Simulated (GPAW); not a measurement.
SbAs:

```
Sb As
1.0
     2.03271    1.17359    3.71659
    -2.03271    1.17359    3.71659
     0.00000   -2.34718    3.71659
Sb As
1 1
Direct
  0.77090 0.77090 0.77090
  0.22910 0.22910 0.22910
```

The cell is a database's computed one.

- Program: GPAW 26.7.0
- Task: relaxation of cell and atoms
- Functional: PBEsol
- Dispersion: D4
- Potentials or basis: PAW data sets generated in the run's folder for this functional
- Cutoff: 600 eV
- Basis: pw
- k mesh: 8 × 8 × 8
- Occupations: fermi-dirac, width 0.05 eV
- Spin: no spin polarisation

At the start: pressure -3.4 GPa; volume 26.60 Å³/atom.

**Question.** Where does the relaxation end?

**Answer.** Over 11 steps the energy falls by 36.7 meV/atom and the volume is 24.11 Å³/atom (-9.4 %); space group R3m (No. 160, to 0.05 Å).

The path:
```tsv
step	energy change (eV)	largest force (eV/Å)	pressure (GPa)	volume (Å³)
1	0.0000	0.0977	-3.41	53.20
2	-0.0128	0.1554	-2.78	52.56
3	-0.0435	0.4013	0.64	49.43
4	-0.0483	0.3503	0.62	49.25
5	-0.0663	0.0105	0.27	48.23
6	-0.0672	0.0437	0.06	48.22
7	-0.0679	0.0768	-0.06	48.19
8	-0.0692	0.1042	-0.19	48.18
9	-0.0717	0.1063	-0.30	48.20
10	-0.0729	0.0551	-0.22	48.21
11	-0.0734	0.0105	-0.03	48.21
```

Final structure:
```
Sb As
1.0
     2.01408    1.16283    3.43080
    -2.01408    1.16283    3.43080
     0.00000   -2.32566    3.43080
Sb As
1 1
Direct
  0.76460 0.76460 0.76460
  0.23540 0.23540 0.23540
```

Caveat: the real-space grid changes only in steps as the cell moves; pairwise dispersion overbinds metals, which lowers pressure and volume.

Run time: the PBEsol+D4 cell relaxation behind this (2 atoms in its input) needed 5.3 min of wall time on one thread of Arm Neoverse V2. The host was shared with other jobs.
